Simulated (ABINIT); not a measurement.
Crystal: HgS.

```
Hg S
1.0
     0.00000    2.92585    2.92585
     2.92585    0.00000    2.92585
     2.92585    2.92585    0.00000
Hg S
1 1
Cartesian
  0.0000 0.0000 0.0000
  4.3888 4.3888 4.3888
```

Measurements of this composition are mostly on another form, of space group No. 152.

Base run:

```yaml
Program: ABINIT 10.8.3 (patched build)
Functional: SOGGA
Potentials_or_basis: JTH PAW PBE v2.0
Cutoff: 544 eV
k_mesh: 8 × 8 × 8
Occupations: fermi-dirac, width 0.05 eV
Spin: no spin polarisation
```

Its results: band gap on the k mesh none (metal or under the smearing width); pressure 0.1 GPa.

Task: After a change of settings the same cell gave: band gap on the k mesh none (metal or under the smearing width); pressure 6.5 GPa. Which change was it?
A. functional from SOGGA to BLYP; potentials or basis from JTH PAW PBE v2.0 to PseudoDojo NC SR PBE v0.4.1 standard; cutoff from 544 eV to 898 eV; valence electrons from 18 to 26
B. functional from SOGGA to LDA-Teter; potentials or basis from JTH PAW PBE v2.0 to PseudoDojo NC SR LDA v0.4.1 standard; cutoff from 544 eV to 816 eV; valence electrons from 18 to 26
C. functional from SOGGA to RPBE
D. functional from SOGGA to revPBE; potentials or basis from JTH PAW PBE v2.0 to PseudoDojo NC SR PBE v0.4.1 standard; cutoff from 544 eV to 898 eV; valence electrons from 18 to 26

Result: C.

RPBE binds less tightly than SOGGA, so the same cell stands under more pressure.

Caveats: the PAW data sets were made with another functional, which shifts forces and pressure a little; spin-orbit coupling is left out, which moves the levels of the heavy elements.

Run times: 10 timed runs behind this (inputs of 2 atoms) needed 88 s to 4.6 min of wall time each (median 2.6 min), on one thread of Arm Neoverse V1. Of these: PBE band structure, 1.7 min; SOGGA band structure, 1.8 min; RPBE band structure, 1.9 min; LDA-Teter band structure, 3.5 min; BLYP band structure, 3.6 min; revPBE band structure, 4.6 min. Launch command: `abinit run.abi > log 2>&1`. Each time covers all that its run computed. The hosts were shared, so the times are rough.
